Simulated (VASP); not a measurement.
**MgSb: equation of state with PBE**

MgSb:

```xyz
2
Lattice="0.0000 2.9759 2.9759 2.9759 0.0000 2.9759 2.9759 2.9759 0.0000" Properties=species:S:1:pos:R:3 pbc="T T T"
Sb    2.9759    2.9759    2.9759
Mg    0.0000    0.0000    0.0000
```

The cell comes from a database or a generator and needn't be the stable form of this composition.

```yaml
Program: VASP 6.6.1
Task: equation of state
Functional: PBE
Potentials_or_basis: VASP PAW PBE potentials, release 64 (Sb, Mg)
Cutoff: 520 eV
k_mesh: 8 × 8 × 8
Occupations: fermi-dirac, width 0.05 eV
Spin: no spin polarisation
```

```yaml
Equilibrium_volume: 26.29 Å³/atom
Bulk_modulus: 45 GPa
Pressure_derivative_of_the_bulk_modulus: 4.1
```

Energy against volume, from the lowest point:
| volume (Å³/atom) | energy (meV/atom) |
| --- | --- |
| 24.773 | 13.46 |
| 25.300 | 5.51 |
| 25.827 | 1.14 |
| 26.354 | 0.00 |
| 26.881 | 1.78 |
| 27.408 | 6.20 |
| 27.935 | 12.98 |

All runs of the series together: 66 s on 1 thread of AMD EPYC 9R45 (Zen 5), with other jobs on the host.

Spin-orbit coupling is left out, which matters for the levels of Sb.
